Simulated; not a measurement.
Al2O3:

```xyz
10
Lattice="2.3988 1.3849 4.4627 -2.3988 1.3849 4.4627 0.0000 -2.7699 4.4627" Properties=species:S:1:pos:R:3 pbc="T T T"
Al    0.0000    0.0000    9.2806
Al    0.0000    0.0000    4.1075
Al    0.0000    0.0000    6.6941
Al    0.0000    0.0000    0.0000
O    -0.6910   -1.2973    5.4640
O    -1.4690   -0.0502    7.9241
O     0.7780   -1.2471    7.9241
O    -0.7780    1.2471    5.4640
O     1.4690    0.0502    5.4640
O     0.6910    1.2973    7.9241
```

Measurements of this composition are mostly on another form, of space group No. 167.

- Program: an electronic-structure code
- Task: relaxation of cell and atoms
- Functional: PBE
- Potentials or basis: built-in PAW
- Cutoff: 420 eV (not typed: the program's choice for these potentials)
- k mesh: 5 × 5 × 5
- Occupations: fermi-dirac, width 0.05 eV
- Spin: no spin polarisation

At the start: volume 8.90 Å³/atom.

Task: How do energy, volume and symmetry change on relaxing?

Result: It ends after 8 steps and the volume is 9.21 Å³/atom (+3.6 %); space group R-3 (No. 148, to 0.05 Å).

Step by step:
```csv
step,energy change (eV),largest force (eV/Å),volume (Å³)
1,0.0000,0.2489,88.96
2,-0.0432,0.1359,90.26
3,-0.0580,0.0381,91.89
4,-0.0578,0.0230,91.96
5,-0.0580,0.0089,91.95
6,-0.0772,0.0096,91.95
7,-0.0765,0.0032,92.13
8,-0.0774,0.0031,92.13
```

Final structure:
```
Al O
1.0
     2.42473    1.39992    4.52346
    -2.42473    1.39992    4.52346
     0.00000   -2.79984    4.52346
Al O
4 6
Cartesian
  0.0000 0.0000 9.4060
  0.0000 0.0000 4.1643
  0.0000 0.0000 6.7852
  0.0000 0.0000 0.0000
  -0.6998 -1.3117 5.5383
  -1.4858 -0.0498 8.0321
  0.7860 -1.2619 8.0321
  -0.7860 1.2619 5.5383
  1.4858 0.0498 5.5383
  0.6998 1.3117 8.0321
```

Caveat: the plane-wave basis is chosen anew once the cell has moved, so the energies of steps on either side of that aren't comparable; the pressure holds a Pulay correction of +0.8 GPa for the finite cutoff.

A run of the PBE cell relaxation behind this (10 atoms in its input) needed 7.2 s (wall time) on 4 threads of Intel Xeon Platinum 8488C (Sapphire Rapids), with a peak memory of 0.51 GiB. Launch command: `dft run input.yaml --threads 4 --pin off --max-ram 11264MiB --backend cpu --events-out ev --progress --plain --runs-dir out`. The host was shared with other jobs. The program was a development build.
